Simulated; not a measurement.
Theory: DFT PBE, scalar-relativistic, plane waves, PAW. Settings: cutoff 420 eV, Γ-centred meshes spaced at most about 0.3 Å⁻¹, and about 0.25 Å⁻¹ or finer for metals (2π included), Gaussian smearing. No spin polarisation.

Each guess is relaxed in cell and atoms at zero pressure, on a coarse mesh first where it starts far from rest and then on a converged one. The steps can't lower the symmetry of the start, but it can rise. Energies are static (0 K, no zero-point motion).

Two unrelaxed guesses for BiS2:

A.

```yaml
crystal:
  lattice:
    - [0.00000, 3.88405, 5.50178]
    - [3.66145, 0.00000, 5.50178]
    - [3.66145, 3.88405, 0.00000]
  atoms:
    - { symbol: Bi, position: [0.15668, 0.15668, 0.84332] }
    - { symbol: Bi, position: [0.84332, 0.84332, 0.15668] }
    - { symbol: S, position: [0.90090, 0.90090, 0.59910] }
    - { symbol: S, position: [0.59910, 0.59910, 0.90090] }
    - { symbol: S, position: [0.09910, 0.09910, 0.40090] }
    - { symbol: S, position: [0.40090, 0.40090, 0.09910] }
```

B.

```yaml
crystal:
  lattice:
    - [-3.83689, 3.83689, 3.26178]
    - [3.83689, -3.83689, 3.26178]
    - [3.83689, 3.83689, -3.26178]
  atoms:
    - { symbol: Bi, position: [0.75000, 0.25000, 0.50000] }
    - { symbol: Bi, position: [0.00000, 0.00000, 0.00000] }
    - { symbol: S, position: [0.87500, 0.62500, 0.25000] }
    - { symbol: S, position: [0.37500, 0.62500, 0.75000] }
    - { symbol: S, position: [0.37500, 0.62500, 0.25000] }
    - { symbol: S, position: [0.37500, 0.12500, 0.75000] }
```

Question: Which guess leads to the lower structure, and by how much?

Answer: A ends lower, by 0.39 eV/atom. A: Fmmm at 26.1 Å³/atom → I4/mmm at 27.1 Å³/atom; B: I4_1/amd at 32.0 Å³/atom → I4_1/amd at 22.4 Å³/atom. Counting S atoms around Bi (those within 1.25 times the shortest such distance or 1.15 times the sum of covalent radii), the end of A and the end of B both have Bi 4. The end of A holds S–S pairs (shortest 2.10 Å); in the end of B the shortest S–S distance is 2.80 Å. End of A. Conventional cell: a = 5.568 Å, c = 10.484 Å. Around Bi lie 4 S at 2.84 Å and 1 Bi at 3.22 Å; around S lie 1 S at 2.10 Å and 2 Bi at 2.84 Å. End of B. Conventional cell: a = 6.636 Å, c = 6.101 Å. Bi is surrounded by 4 S at 2.83 Å; S is surrounded by 4 S at 2.80 Å and 2 Bi at 2.83 Å.

Ends held by symmetry can be saddle points. Neither end is the lowest form computed: that has space group C2/m (No. 12), is reached from a Materials Project cell and lies 298 meV/atom below the better end. Weakly bound directions are ill-defined at this level, which has no dispersion term (I4/mmm), and this can change margins and order among such cells. These runs have no spin–orbit coupling, which can matter for Bi. Some structure types and database cells were kept out of the candidates from the start, so a known form may be missing.
